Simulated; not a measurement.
# CsHO: input, output and frames of a trajectory

Level of theory: DFT PBEsol, scalar-relativistic, plane waves, PAW. Cutoff 420 eV, shifted (0.5, 0.5, 0.5 steps) 2×2×2 k-points, Fermi–Dirac smearing of 0.22 eV. The mesh is coarse. No spin polarisation.

18 atoms, starting at 1.10 times the perfect crystal's volume (space group Cmc2_1, the cell as given, not relaxed at this level); Langevin thermostat at 2600 K (friction 0.05 fs⁻¹), fixed cell; 16 steps of 2 fs. The run is short and not equilibrated. The time step is too long for these atoms, so the motion is inaccurate.

The calculation hadn't finished when its time ran out.

Command:
```bash
dft run input.yaml --threads 4 --pin off --max-ram 5120MiB --backend cpu --events-out ev --progress --plain --runs-dir out
```

Input:
```yaml
crystal:
  lattice:
    - [-4.4618106963, 0.0, -4.6496712564]
    - [-2.2309053481, -5.875051507, 4.6496712564]
    - [-2.2309053481, 5.875051507, 4.6496712564]
  atoms:
    - { symbol: Cs, position: [0.0877701967, 0.7738587233, 0.0506008833] }
    - { symbol: Cs, position: [0.7544368633, 0.1071920567, 0.3839342167] }
    - { symbol: Cs, position: [0.42110353, 0.44052539, 0.71726755] }
    - { symbol: Cs, position: [0.2544368633, 0.8839342167, 0.6071920567] }
    - { symbol: Cs, position: [0.92110353, 0.21726755, 0.94052539] }
    - { symbol: Cs, position: [0.5877701967, 0.5506008833, 0.2738587233] }
    - { symbol: H, position: [0.1307991, 0.40221357, 0.33618823] }
    - { symbol: H, position: [0.7974657667, 0.7355469033, 0.6695215633] }
    - { symbol: H, position: [0.4641324333, 0.0688802367, 0.0028548967] }
    - { symbol: H, position: [0.2974657667, 0.1695215633, 0.2355469033] }
    - { symbol: H, position: [0.9641324333, 0.5028548967, 0.5688802367] }
    - { symbol: H, position: [0.6307991, 0.83618823, 0.90221357] }
    - { symbol: O, position: [0.07819237, 0.51346667, 0.33014859] }
    - { symbol: O, position: [0.7448590367, 0.8468000033, 0.6634819233] }
    - { symbol: O, position: [0.4115257033, 0.1801333367, 0.9968152567] }
    - { symbol: O, position: [0.2448590367, 0.1634819233, 0.3468000033] }
    - { symbol: O, position: [0.9115257033, 0.4968152567, 0.6801333367] }
    - { symbol: O, position: [0.57819237, 0.83014859, 0.01346667] }
basis:
  ecutwfc: 420
kpoints:
  mp_grid: { grid: [2, 2, 2], shift: [0.5, 0.5, 0.5] }
hamiltonian:
  xc: pbesol
scf:
  occupations: { method: fermi_dirac, width: 0.2241 }
  lower_state_search: "off"
  convergence: { dr2_threshold: 1.0e-07 }
output:
  forces: true
  stress: true
md:
  timestep: 2.0
  n_steps: 16
  ensemble: nvt_langevin
  temperature: 2600.0
  initial_velocities: maxwell_boltzmann
  seed: 29865
  friction: 0.05
```

Output (its end):
```
...
Free energy (F): -36980.195894 eV
Harris-Foulkes:  -36980.195894 eV  (|F-HF|=1.20e-8)
Internal energy: -36980.191060 eV  (E = F + TS)
E sigma→0 (E₀):  -36980.193477 eV
Entropy (-TS):   -0.004835 eV (-0.269 meV/atom)
Fermi energy:    5.879213 eV
--- Per-component energies (eV) ---
  E_band       = -394.050147
  E_kinetic    = 1989.965545
  E_local      = -4155.288176  (includes V_loc(G=0)·N_el)
  E_nonlocal   = 488.280960
  E_hartree    = 1511.944786
  E_xc         = -1531.174894
  E_vxc        = -1392.950190  (∫ρ·V_xc dr)
  E_paw        = -30817.865255  (= ΣΔE_a)
  E_vpaw       = -347.956580  (= ΣTr[D̂ρ^β])
  E_aug_tail   = 0.006902  (compensation charges beyond the density's cutoff)
  E_ewald      = -4467.137617
  E_core_change = 1.076688  (= ΣΔE_core)
  E_smearing   = -0.004835  (= −TS)
  E_closure    = 0.000000  (closes the sum)
  Σ components = -36980.195894   (vs F -36980.195894, Δ=0.00e0)
--- Forces (eV/Å), atoms counted from 1 ---
  atom   1  Cs     0.09531988    -0.02129403    -0.64130671
  atom   2  Cs     0.86260548     0.39675937     0.21250807
  atom   3  Cs    -0.27274730    -0.22024060     0.12754643
  atom   4  Cs     0.04792544     0.58010249    -0.07633780
  atom   5  Cs     0.03115536    -0.17034156     0.10700271
  atom   6  Cs    -0.01323743     0.44744716    -0.06058205
  atom   7  H     -0.24839056     0.35809933    -0.62837597
  atom   8  H     -0.01682214    -0.04661062    -0.31750554
  atom   9  H     -0.08922111     1.33560228    -0.56265099
  atom  10  H     -0.90378152    -0.17371918    -0.63433276
  atom  11  H     -1.04473245    -0.63372602     0.96571531
  atom  12  H     -0.75308484    -2.62085007    -3.68800765
  atom  13  O      0.55656233    -0.76612141     0.36898328
  atom  14  O     -0.24205578    -0.40111561     0.47137737
  atom  15  O      0.27423397    -0.94855556     0.66176040
  atom  16  O      1.09539581    -0.00703397    -0.30689709
  atom  17  O      0.42481662     0.54012983    -0.32089482
  atom  18  O      0.19608192     2.35150896     4.32196198
  max |Σ_I F_I| component: 4.08e-5 eV/Å
--- Stress (GPa, compression-positive) ---
       -1.336689      -0.061382      -0.273002
       -0.061382       0.412724       0.951845
       -0.273001       0.951845       1.044190
  P = ⅓ Tr σ = 0.0401 GPa (0.401 kbar)
End of that report.
Error: SIGTERM received: cancelled by the caller after 7 completed SCF iterations
```

Frames along the run (Å, eV/Å; dE is the potential energy from the first frame):

```xyz
18
Lattice="-4.462 0.000 -4.650 -2.231 -5.875 4.650 -2.231 5.875 4.650" Properties=species:S:1:pos:R:3:forces:R:3 pbc="T T T" time_fs=0.00 dE_eV=0.0000 T_K=2456
Cs   -2.231   -4.249    3.425   -0.001   -0.090   -0.063
Cs   -4.462    1.626   -1.224   -0.001   -0.090   -0.063
Cs   -4.462    1.626    3.425   -0.001   -0.090   -0.063
Cs   -4.462   -1.626    5.750   -0.001    0.090   -0.063
Cs   -6.693    4.249    1.101   -0.001    0.090   -0.063
Cs   -4.462   -1.626    1.101   -0.001    0.090   -0.063
H    -2.231   -0.388    2.825    0.002   -0.540    0.564
H    -6.693   -0.388    2.825    0.002   -0.540    0.564
H    -2.231   -0.388   -1.825    0.002   -0.540    0.564
H    -2.231    0.388    0.500    0.002    0.540    0.564
H    -6.693    0.388    0.500    0.002    0.540    0.564
H    -6.693    0.388    5.150    0.002    0.540    0.564
O    -2.231   -1.077    3.559   -0.001    0.486   -0.501
O    -6.693   -1.077    3.559   -0.001    0.486   -0.501
O    -4.462    4.798    3.559   -0.001    0.486   -0.501
O    -2.231    1.077    1.234   -0.001   -0.486   -0.501
O    -6.693    1.077    1.234   -0.001   -0.486   -0.501
O    -4.462   -4.798    1.234   -0.001   -0.486   -0.501
18
Lattice="-4.462 0.000 -4.650 -2.231 -5.875 4.650 -2.231 5.875 4.650" Properties=species:S:1:pos:R:3:forces:R:3 pbc="T T T" time_fs=2.00 dE_eV=0.3086 T_K=2840
Cs   -2.244   -4.248    3.448    0.109   -0.082   -0.088
Cs   -4.472    1.619   -1.224    0.022   -0.128   -0.024
Cs   -4.452    1.626    3.425   -0.067   -0.037   -0.022
Cs   -4.468   -1.627    5.739    0.047    0.092   -0.029
Cs   -6.696    4.244    1.087    0.071    0.022   -0.004
Cs   -4.453   -1.617    1.099   -0.057    0.037   -0.125
H    -2.303   -0.363    2.761    0.414   -1.828    2.205
H    -6.559   -0.413    2.844   -0.044    1.222   -1.242
H    -2.099   -0.325   -1.803   -0.439   -1.521    1.243
H    -2.160    0.298    0.653   -0.132    0.545    0.035
H    -6.767    0.411    0.525    0.173    0.377    0.430
H    -6.703    0.359    5.252    0.022   -0.273   -0.503
O    -2.215   -1.086    3.568   -0.333    1.865   -2.161
O    -6.687   -1.055    3.531   -0.134   -1.412    1.409
O    -4.443    4.777    3.538    0.309    1.382   -1.180
O    -2.215    1.072    1.275    0.021   -0.456   -0.068
O    -6.705    1.082    1.265   -0.012   -0.253   -0.440
O    -4.410   -4.770    1.222    0.031    0.445    0.564
18
Lattice="-4.462 0.000 -4.650 -2.231 -5.875 4.650 -2.231 5.875 4.650" Properties=species:S:1:pos:R:3:forces:R:3 pbc="T T T" time_fs=6.00 dE_eV=0.7055 T_K=2012
Cs   -2.271   -4.249    3.489    0.191   -0.009   -0.128
Cs   -4.481    1.607   -1.223    0.078   -0.168    0.013
Cs   -4.433    1.629    3.418   -0.101   -0.001   -0.010
Cs   -4.489   -1.631    5.719    0.081    0.011   -0.041
Cs   -6.709    4.233    1.056    0.202   -0.108    0.060
Cs   -4.435   -1.611    1.088   -0.091    0.039   -0.170
H    -2.359   -0.514    2.878   -0.304    2.158   -2.284
H    -6.471   -0.268    2.758   -1.044   -1.758    1.695
H    -1.849   -0.451   -1.741    0.362    1.846   -1.437
H    -1.923    0.271    0.825   -0.620    0.858    0.140
H    -6.974    0.409    0.640    0.374   -0.175   -0.271
H    -6.713    0.322    5.345    0.316    1.199    0.344
O    -2.198   -1.094    3.579    0.387   -2.296    2.451
O    -6.689   -1.019    3.491    0.667    1.496   -1.553
O    -4.424    4.737    3.439   -0.667   -2.147    1.617
O    -2.202    1.071    1.351    0.285   -0.529   -0.308
O    -6.719    1.083    1.297    0.083    0.408    0.334
O    -4.312   -4.713    1.234   -0.198   -0.824   -0.449
18
Lattice="-4.462 0.000 -4.650 -2.231 -5.875 4.650 -2.231 5.875 4.650" Properties=species:S:1:pos:R:3:forces:R:3 pbc="T T T" time_fs=8.00 dE_eV=0.7534 T_K=2094
Cs   -2.281   -4.252    3.508    0.198    0.067   -0.182
Cs   -4.487    1.601   -1.226    0.079   -0.177    0.064
Cs   -4.428    1.630    3.414   -0.118   -0.019   -0.016
Cs   -4.501   -1.631    5.717    0.079   -0.009   -0.087
Cs   -6.714    4.227    1.036    0.258   -0.230    0.100
Cs   -4.430   -1.613    1.080   -0.118    0.082   -0.168
H    -2.393   -0.523    2.873   -0.146    1.469   -1.459
H    -6.508   -0.260    2.820   -0.559   -0.633    0.424
H    -1.780   -0.487   -1.735    0.244    1.435   -1.017
H    -1.789    0.263    0.888   -1.374    1.956    0.793
H    -7.068    0.412    0.714    0.166   -0.680   -0.751
H    -6.724    0.371    5.372    0.243    0.463   -0.053
O    -2.203   -1.101    3.591    0.253   -1.668    1.591
O    -6.687   -1.003    3.476    0.215    0.266   -0.259
O    -4.436    4.701    3.401   -0.582   -1.737    1.181
O    -2.201    1.076    1.377    0.941   -1.569   -0.955
O    -6.727    1.088    1.301    0.330    1.092    0.811
O    -4.262   -4.691    1.237   -0.109   -0.107   -0.018
18
Lattice="-4.462 0.000 -4.650 -2.231 -5.875 4.650 -2.231 5.875 4.650" Properties=species:S:1:pos:R:3:forces:R:3 pbc="T T T" time_fs=10.00 dE_eV=0.9092 T_K=1770
Cs   -2.291   -4.257    3.526    0.230    0.142   -0.235
Cs   -4.492    1.595   -1.231    0.079   -0.172    0.128
Cs   -4.421    1.632    3.411   -0.180   -0.018   -0.013
Cs   -4.508   -1.632    5.716    0.062   -0.024   -0.117
Cs   -6.722    4.222    1.015    0.226   -0.282    0.125
Cs   -4.425   -1.611    1.073   -0.139    0.114   -0.165
H    -2.456   -0.440    2.852    0.832   -1.083    1.502
H    -6.554   -0.287    2.882    0.220    2.673   -2.343
H    -1.746   -0.454   -1.774   -1.507   -1.273    0.796
H    -1.727    0.332    0.985   -0.410    0.084   -0.254
H    -7.135    0.397    0.757    0.706    0.271    0.014
H    -6.736    0.418    5.400    0.064   -0.245   -0.437
O    -2.207   -1.100    3.612   -0.657    0.859   -1.456
O    -6.685   -0.993    3.456   -0.513   -3.115    2.560
O    -4.465    4.662    3.367    1.122    1.011   -0.711
O    -2.206    1.073    1.395   -0.023    0.254    0.164
O    -6.731    1.099    1.318   -0.191    0.276    0.001
O    -4.217   -4.671    1.241    0.080    0.529    0.438
18
Lattice="-4.462 0.000 -4.650 -2.231 -5.875 4.650 -2.231 5.875 4.650" Properties=species:S:1:pos:R:3:forces:R:3 pbc="T T T" time_fs=14.00 dE_eV=0.9734 T_K=1758
Cs   -2.307   -4.266    3.552    0.141    0.026   -0.335
Cs   -4.496    1.597   -1.231    0.106   -0.081    0.225
Cs   -4.407    1.638    3.413   -0.212   -0.012    0.012
Cs   -4.517   -1.639    5.709    0.028    0.086   -0.044
Cs   -6.736    4.217    0.975    0.193   -0.388    0.039
Cs   -4.421   -1.621    1.064   -0.053    0.174   -0.126
H    -2.473   -0.436    3.040   -0.795    2.850   -2.730
H    -6.532   -0.193    2.771   -0.633   -1.199    0.860
H    -2.065   -0.549   -1.887    0.506    2.768   -1.863
H    -1.540    0.380    1.215   -1.218    0.870    0.104
H    -7.047    0.397    0.776    0.563    0.278   -0.008
H    -6.745    0.537    5.419   -0.504   -1.436   -1.261
O    -2.227   -1.073    3.640    0.986   -3.173    2.760
O    -6.705   -0.973    3.425    0.254    0.800   -0.666
O    -4.486    4.608    3.303   -0.620   -2.910    1.917
O    -2.236    1.066    1.422    0.812   -0.399   -0.159
O    -6.714    1.132    1.342   -0.083    0.180   -0.015
O    -4.143   -4.627    1.260    0.529    1.566    1.291
18
Lattice="-4.462 0.000 -4.650 -2.231 -5.875 4.650 -2.231 5.875 4.650" Properties=species:S:1:pos:R:3:forces:R:3 pbc="T T T" time_fs=16.00 dE_eV=0.9096 T_K=2236
Cs   -2.317   -4.268    3.562    0.083   -0.045   -0.394
Cs   -4.500    1.606   -1.228    0.143   -0.022    0.305
Cs   -4.402    1.641    3.419   -0.268    0.023    0.032
Cs   -4.519   -1.647    5.705    0.034    0.189    0.003
Cs   -6.744    4.216    0.958    0.087   -0.367   -0.017
Cs   -4.421   -1.629    1.060   -0.022    0.209   -0.115
H    -2.548   -0.358    3.076    0.171    0.355   -0.510
H    -6.525   -0.183    2.756   -0.632   -1.035    0.704
H    -2.269   -0.554   -2.017    0.182   -0.144    0.522
H    -1.495    0.454    1.375   -0.816    0.319   -0.108
H    -6.932    0.463    0.766   -0.297   -1.843   -1.631
H    -6.727    0.634    5.389   -1.368   -2.724   -2.456
O    -2.232   -1.063    3.658    0.146   -0.702    0.467
O    -6.710   -0.961    3.398    0.241    0.625   -0.486
O    -4.482    4.584    3.295   -0.099    0.085   -0.446
O    -2.263    1.067    1.431    0.448    0.079    0.044
O    -6.704    1.162    1.341    0.680    2.253    1.584
O    -4.107   -4.606    1.264    1.286    2.745    2.501
18
Lattice="-4.462 0.000 -4.650 -2.231 -5.875 4.650 -2.231 5.875 4.650" Properties=species:S:1:pos:R:3:forces:R:3 pbc="T T T" time_fs=20.00 dE_eV=1.4213 T_K=1968
Cs   -2.339   -4.275    3.584    0.021   -0.085   -0.553
Cs   -4.510    1.626   -1.233    0.289    0.097    0.439
Cs   -4.395    1.645    3.434   -0.363    0.024    0.069
Cs   -4.526   -1.667    5.701    0.021    0.395    0.028
Cs   -6.760    4.215    0.927   -0.095   -0.309   -0.056
Cs   -4.423   -1.640    1.056    0.010    0.261   -0.079
H    -2.614   -0.259    3.078    1.174   -1.830    1.037
H    -6.555   -0.233    2.831    0.610    4.686   -3.685
H    -2.559   -0.703   -2.048    0.625    0.034    0.453
H    -1.509    0.636    1.587    1.718   -1.339    0.062
H    -6.677    0.546    0.593   -0.037    0.990    1.389
H    -6.664    0.697    5.137    1.113    1.119    1.592
O    -2.247   -1.026    3.682   -0.682    1.536   -1.129
O    -6.685   -0.944    3.345   -0.948   -5.142    3.978
O    -4.473    4.519    3.268   -0.320    0.015   -0.270
O    -2.321    1.068    1.458   -1.959    1.484   -0.317
O    -6.655    1.242    1.352    0.158   -0.712   -1.506
O    -4.037   -4.566    1.232   -1.335   -1.225   -1.452
18
Lattice="-4.462 0.000 -4.650 -2.231 -5.875 4.650 -2.231 5.875 4.650" Properties=species:S:1:pos:R:3:forces:R:3 pbc="T T T" time_fs=22.00 dE_eV=1.2743 T_K=2410
Cs   -2.346   -4.277    3.595    0.015   -0.105   -0.585
Cs   -4.520    1.638   -1.238    0.410    0.185    0.451
Cs   -4.387    1.644    3.436   -0.273   -0.011    0.107
Cs   -4.528   -1.675    5.698    0.044    0.468    0.020
Cs   -6.765    4.217    0.914   -0.094   -0.265   -0.080
Cs   -4.428   -1.644    1.057   -0.013    0.280   -0.062
H    -2.592   -0.310    3.065    0.580   -0.662    0.279
H    -6.512   -0.086    2.759   -0.612   -1.606    0.530
H    -2.612   -0.790   -2.021   -0.354    1.659   -1.201
H    -1.492    0.679    1.638   -0.270   -0.317   -0.316
H    -6.514    0.640    0.502   -0.589    1.080    2.147
H    -6.569    0.785    5.093    0.342    0.039    0.535
O    -2.245   -0.997    3.701   -0.051    0.428   -0.361
O    -6.670   -0.945    3.320    0.207    1.141   -0.439
O    -4.463    4.487    3.239    0.664   -1.550    1.437
O    -2.366    1.068    1.485    0.093    0.374   -0.116
O    -6.618    1.277    1.337    0.545   -0.990   -2.063
O    -4.014   -4.550    1.210   -0.645   -0.148   -0.281
18
Lattice="-4.462 0.000 -4.650 -2.231 -5.875 4.650 -2.231 5.875 4.650" Properties=species:S:1:pos:R:3:forces:R:3 pbc="T T T" time_fs=24.00 dE_eV=1.7126 T_K=2483
Cs   -2.350   -4.280    3.606    0.016   -0.113   -0.592
Cs   -4.531    1.654   -1.242    0.540    0.266    0.428
Cs   -4.382    1.649    3.437   -0.203   -0.064    0.109
Cs   -4.531   -1.685    5.693    0.067    0.503    0.000
Cs   -6.771    4.225    0.899   -0.103   -0.256   -0.100
Cs   -4.439   -1.648    1.058   -0.043    0.321   -0.070
H    -2.583   -0.373    3.071   -0.291    0.868   -1.169
H    -6.494   -0.014    2.682   -0.838   -2.864    1.223
H    -2.647   -0.786   -2.089    1.071   -0.454    0.987
H    -1.475    0.669    1.696   -2.488    0.579   -0.796
H    -6.392    0.770    0.439   -0.894    0.457    2.014
H    -6.468    0.861    5.044   -0.265   -0.910   -0.799
O    -2.237   -0.973    3.719    0.834   -1.119    1.055
O    -6.656   -0.937    3.278    0.416    2.418   -1.263
O    -4.445    4.453    3.206   -0.729    0.676   -0.709
O    -2.406    1.069    1.505    2.349   -0.583    0.201
O    -6.578    1.306    1.306    0.707   -0.483   -1.685
O    -3.995   -4.538    1.185   -0.146    0.756    1.165
18
Lattice="-4.462 0.000 -4.650 -2.231 -5.875 4.650 -2.231 5.875 4.650" Properties=species:S:1:pos:R:3:forces:R:3 pbc="T T T" time_fs=28.00 dE_eV=2.0546 T_K=2357
Cs   -2.344   -4.286    3.625    0.059   -0.043   -0.638
Cs   -4.562    1.682   -1.250    0.610    0.247    0.266
Cs   -4.375    1.668    3.434   -0.216   -0.121    0.075
Cs   -4.527   -1.716    5.682    0.066    0.554   -0.059
Cs   -6.783    4.246    0.884   -0.045   -0.205    0.056
Cs   -4.458   -1.657    1.058   -0.030    0.412   -0.100
H    -2.531   -0.353    3.065   -0.097    0.285   -0.527
H    -6.565   -0.181    2.677    0.404    4.869   -3.626
H    -2.570   -0.711   -2.026    0.873   -0.563    0.660
H    -1.625    0.749    1.732    2.212   -1.358    0.207
H    -6.218    1.022    0.438    0.441   -2.190   -2.743
H    -6.357    0.892    4.902    0.098    0.390    1.737
O    -2.216   -0.950    3.756    0.536   -0.725    0.279
O    -6.643   -0.917    3.164   -0.692   -5.340    3.845
O    -4.413    4.408    3.150   -0.603    0.919   -0.479
O    -2.462    1.084    1.536   -2.082    1.276   -0.952
O    -6.504    1.389    1.222   -0.839    2.296    3.153
O    -3.974   -4.506    1.141   -0.696   -0.705   -1.155
18
Lattice="-4.462 0.000 -4.650 -2.231 -5.875 4.650 -2.231 5.875 4.650" Properties=species:S:1:pos:R:3:forces:R:3 pbc="T T T" time_fs=30.00 dE_eV=1.8649 T_K=2166
Cs   -2.342   -4.292    3.630    0.095   -0.021   -0.641
Cs   -4.581    1.691   -1.251    0.863    0.397    0.213
Cs   -4.379    1.675    3.431   -0.273   -0.220    0.128
Cs   -4.518   -1.732    5.675    0.048    0.580   -0.076
Cs   -6.791    4.254    0.877    0.031   -0.170    0.107
Cs   -4.467   -1.667    1.059   -0.013    0.447   -0.061
H    -2.420   -0.369    3.033   -0.248    0.358   -0.628
H    -6.611   -0.112    2.551   -0.017   -0.047   -0.318
H    -2.483   -0.681   -1.912   -0.089    1.336   -0.563
H    -1.574    0.805    1.749   -0.904   -0.174   -0.634
H    -6.148    1.041    0.344   -1.045   -0.634    0.966
H    -6.326    0.930    5.002   -0.753   -2.621   -3.688
O    -2.217   -0.943    3.781    0.557   -0.766    0.369
O    -6.653   -0.913    3.120   -0.242   -0.401    0.471
O    -4.410    4.387    3.133    0.274   -0.949    0.662
O    -2.494    1.092    1.547    1.095   -0.007   -0.307
O    -6.475    1.434    1.185    0.425    0.540   -0.321
O    -3.969   -4.499    1.123    0.196    2.352    4.322
```

Timing: of two timed runs behind this (inputs of 18 atoms; 1 unconverged or failed), the shorter lasted 6.1 s of wall time and the longer 2.5 min, on 4 threads (processor not recorded). The program was a development build.
